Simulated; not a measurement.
Crystal: PbS.

```xyz
4
Lattice="2.0800 -5.9913 0.0000 2.0800 5.9913 0.0000 0.0000 0.0000 4.2793" Properties=species:S:1:pos:R:3 pbc="T T T"
Pb    2.0800    4.4268    1.0698
Pb    2.0800   -4.4268    3.2095
S     2.0800    1.7399    1.0698
S     2.0800   -1.7399    3.2095
```

Measurements of this composition are mostly on another form, of space group No. 225.

Base run:

| Property | Result |
| --- | --- |
| Program | unnamed code |
| Functional | PBEsol |
| Potentials or basis | all-electron LAPW, scalar-relativistic |
| Cutoff | 202 eV (chosen from the basis error) |
| Basis error allowed | 0.002 eV/atom |
| k mesh | 7 × 7 × 6 |
| Occupations | fermi-dirac, width 0.05 eV |
| Spin | no spin polarisation |

Its results: band gap on the k mesh 1.16 eV, indirect (least direct gap 1.34 eV); pressure -1.9 GPa; largest force 0.034 eV/Å.

Q: After a change of settings the same cell gave: band gap on the k mesh 1.53 eV, indirect (least direct gap 1.79 eV); pressure 0.0 GPa; largest force 0.038 eV/Å. Which change was it?
A. functional from PBEsol to r2SCAN
B. functional from PBEsol to PBE
C. functional from PBEsol to LDA

A: A.

r2SCAN gives the wider gap, since meta-GGAs in the generalised Kohn-Sham scheme recover part of the derivative discontinuity.

Caveats: spin-orbit coupling is left out, which as a rule narrows the gap of such compounds by several tenths of an eV.

Wall time of the runs with 4 atoms in the input: PBEsol band structure, 30 s; LDA band structure, 31 s; PBE band structure, 34 s; r2SCAN band structure, 39 s. They ran on 2 threads of AMD EPYC 7R13 (Zen 3). The times give a sense of scale, and aren't a controlled comparison. The hosts were shared, and the program was a development build.
